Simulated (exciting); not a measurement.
Input of an exciting sodium run:

The input input.xml:

```xml
<input>
  <title>SiTe2</title>
  <structure speciespath="./" tshift="false" cartesian="true">
    <crystal scale="7.2763569883">
      <basevect>0.999999999999 0.000000000000 0.000000000000</basevect>
      <basevect>-0.500000000000 0.866025403789 0.000000000000</basevect>
      <basevect>0.000000000000 0.000000000000 1.862686906242</basevect>
    </crystal>
    <species speciesfile="Te.xml" rmt="2.3">
      <atom coord="3.638178494511 2.100503332760 3.071126219422"/>
      <atom coord="-0.000000000364 4.201006666149 10.482448667828"/>
    </species>
    <species speciesfile="Si.xml" rmt="2">
      <atom coord="0.000000000000 0.000000000000 0.000000000000"/>
    </species>
  </structure>
  <groundstate do="fromscratch" ngridk="7 7 3" rgkmax="6.8" gmaxvr="14" lmaxapw="10" lmaxmat="10" lmaxvr="8" stype="Methfessel-Paxton 1" swidth="0.00099958" nempty="12" ValenceRelativity="iora*" epsengy="1e-05" epspot="1e-05" maxscl="60" outputlevel="normal">
    <libxc exchange="XC_GGA_X_OPTB88_VDW" correlation="XC_GGA_C_PBE"/>
  </groundstate>
  <properties>
    <bandstructure>
      <plot1d>
        <path steps="60">
          <point coord="0 0 0" label="G"/>
          <point coord="0.5 0 0" label="M"/>
          <point coord="0.3333333333 0.3333333333 0" label="K"/>
          <point coord="0 0 0" label="G"/>
          <point coord="0 0 0.5" label="A"/>
          <point coord="0.5 0 0.5" label="L"/>
          <point coord="0.3333333333 0.3333333333 0.5" label="H"/>
          <point coord="0 0 0.5" label="A" breakafter="true"/>
          <point coord="0.5 0 0.5" label="L"/>
          <point coord="0.5 0 0" label="M" breakafter="true"/>
          <point coord="0.3333333333 0.3333333333 0" label="K"/>
          <point coord="0.3333333333 0.3333333333 0.5" label="H"/>
        </path>
      </plot1d>
    </bandstructure>
    <chargedensityplot>
      <plot3d>
        <box grid="20 20 36">
          <origin coord="0 0 0"/>
          <point coord="1 0 0"/>
          <point coord="0 1 0"/>
          <point coord="0 0 1"/>
        </box>
      </plot3d>
    </chargedensityplot>
    <elfplot>
      <plot3d>
        <box grid="20 20 36">
          <origin coord="0 0 0"/>
          <point coord="1 0 0"/>
          <point coord="0 1 0"/>
          <point coord="0 0 1"/>
        </box>
      </plot3d>
    </elfplot>
    <exccplot>
      <plot3d>
        <box grid="20 20 36">
          <origin coord="0 0 0"/>
          <point coord="1 0 0"/>
          <point coord="0 1 0"/>
          <point coord="0 0 1"/>
        </box>
      </plot3d>
    </exccplot>
    <DFTD2/>
  </properties>
</input>
```

Potentials or basis: all-electron LAPW+lo, shipped species files, valence relativity iora*.

Run with:

```console
$ OMP_NUM_THREADS=1 exciting_smp
```

(1) Predict the dispersion energy per atom.

(2) Estimate the band gap on the k mesh.

Answers

(1) -0.291 eV.

(2) none (metal or under the smearing width).

Caveat: the dispersion energy is computed afterwards and isn't part of the total energy; spin-orbit coupling is left out, which moves the levels of the heavy elements.

The exciting run behind this (3 atoms in its input) took 3.1 min of wall time on one thread of Arm Neoverse V1. The host was shared, so the time is rough.
